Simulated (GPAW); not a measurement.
A run of GPAW 26.7.0 is set up as follows.

Contents of run.py:

```python
from ase.eos import EquationOfState
from ase.io import Trajectory, read
from ase.units import GPa
from gpaw import GPAW, PW

atoms = read('GaP.xyz')

traj = Trajectory('eos.traj', 'w')
volumes, energies = [], []
for x in [0.94, 0.96, 0.98, 1.0, 1.02, 1.04, 1.06]:
    a = atoms.copy()
    a.set_cell(atoms.cell * x**(1 / 3), scale_atoms=True)
    calc = GPAW(mode=PW(600),
                xc={'name': 'BEEF-vdW', 'backend': 'libvdwxc'},
                kpts={'size': (8, 8, 8), 'gamma': True},
                occupations={'name': 'fermi-dirac', 'width': 0.05},
                nbands=11,
                convergence={'density': 1e-05, 'energy': 1e-05},
                maxiter=150,
                txt=f'eos-{x:.2f}.txt')
    a.calc = calc
    energies.append(a.get_potential_energy(force_consistent=True))
    volumes.append(a.get_volume())
    calc.write(f'eos-{x:.2f}.gpw')
    traj.write(a)
    print(f'{x:.2f} {volumes[-1]:10.4f} A^3 {energies[-1]:14.6f} eV', flush=True)

v0, e0, B = EquationOfState(volumes, energies, eos='birchmurnaghan').fit()
print(f'V0 = {v0:.4f} A^3, E0 = {e0:.6f} eV, B0 = {B / GPa:.2f} GPa')
```

GaP.xyz

```xyz
2
Lattice="0.0000000000 2.7252500000 2.7252500000 2.7252500000 0.0000000000 2.7252500000 2.7252500000 2.7252500000 0.0000000000" Properties=species:S:1:pos:R:3 pbc="T T T"
Ga     0.0000000000      0.0000000000      0.0000000000
P      4.0878750000      4.0878750000      4.0878750000
```

Potentials or basis: GPAW PAW data sets (gpaw-data 1.2.1), pw.

Launch:

```sh
$ OMP_NUM_THREADS=1 python run.py
```

Q: Predict the equilibrium volume.

A: 21.41 Å³/atom (rough: see the caveat).

Q: What does it give for the bulk modulus?

A: 80 GPa (rough).

Energy against volume, from the lowest point:
```csv
volume (Å³/atom),energy (meV/atom)
19.026,81.20
19.431,53.97
19.836,32.94
20.240,17.52
20.645,7.23
21.050,1.55
21.455,0.00
```

Caveat: the data sets keep Ga 3d, Li 1s and Be 1s frozen, and some such compounds lay over 1.5 % in volume off other programs; the minimum lies near or beyond the end of the volumes run; the PAW data sets were made with another functional, which shifts forces and pressure a little.

Time and hardware: the BEEF-vdW equation of state behind this (2 atoms in its input) took 47 s of wall time on one thread of Intel Xeon Platinum 8488C (Sapphire Rapids). The host was shared with other jobs, which can slow a run.
